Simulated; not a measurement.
## BaBiO3, one structure, two calculations

Cell: a COD entry, ions relaxed with PBE at fixed cell.

Space group C2/m (No. 12); a = 10.6206, b = 6.1322, c = 6.1851 Å, β = 125.39°.

| site | Wyckoff | site symmetry | x | y | z |
| --- | --- | --- | --- | --- | --- |
| Ba | 4i | m | 0.2493 | 0.0000 | 0.7411 |
| Bi3 | 2a | 2/m | 0.0000 | 0.0000 | 0.0000 |
| Bi4 | 2d | 2/m | 0.5000 | 0.0000 | 0.5000 |
| O5 | 4i | m | 0.2593 | 0.0000 | 0.1786 |
| O7 | 8j | 1 | 0.4550 | 0.7564 | 0.6949 |

One atom of each set is listed; the run and its k-mesh use a cell of 10 atoms with edges of 6.13, 6.13, 6.19 Å.

First run. Computed with an electronic-structure code: DFT, PBE, plane waves and PAW, scalar-relativistic, 420 eV cutoff, Γ-centred 9×9×9 k-points, Fermi–Dirac smearing 0.05 eV.

```json
{"site": "Ba", "V_zz (10²¹ V/m²)": "-7.39", "η": "0.63"}
{"site": "Bi3", "V_zz (10²¹ V/m²)": "-1.86", "η": "0.26"}
{"site": "Bi4", "V_zz (10²¹ V/m²)": "-1.62", "η": "0.03"}
{"site": "O5", "V_zz (10²¹ V/m²)": "10.84", "η": "0.05"}
{"site": "O7", "V_zz (10²¹ V/m²)": "10.76", "η": "0.02"}
```

Second run. The same atoms and settings, except that the functional is LDA.

(1) Given the first result, estimate the second.

Answers

(1) 

```csv
site,V_zz,η,change of V_zz
Ba,-7.49,0.61,-0.10
Bi3,-1.96,0.30,-0.10
Bi4,-1.63,0.03,-0.01
O5,10.67,0.06,-0.17
O7,10.59,0.02,-0.17
```

The largest change of V_zz is on O5, from 10.84 to 10.67. In per cent, |V_zz| changes by +1 on Ba, +1 to +5 on Bi, -2 on O (all sites that start above 0.5).

Spin–orbit coupling is left out, which by the program's warning shifts gradients at and beside heavy atoms such as Bi by some per cent, and by up to a factor of two.
For the first run: At this cell the principal stresses reach 5 GPa in size with PBE, which can matter for small gradients. With a gap of 0.18 eV under a smearing of 0.05 eV the band edges are partly filled, so small gradients can hang on the smearing and the k-mesh.
For the second run: With a gap of 0.14 eV under a smearing of 0.05 eV the band edges are partly filled, so small gradients can hang on the smearing and the k-mesh.

Timing: of two timed runs behind this (inputs of 10 atoms), the shorter needed 18 s of wall time and the longer 87 s, on 4 threads of Intel Xeon 6975P-C (Granite Rapids). Launch command: `dft run input.yaml --threads 4 --pin off --max-ram 10240MiB --backend cpu --events-out ev --progress --plain --runs-dir out`. The hosts were shared, and the program was a development build.
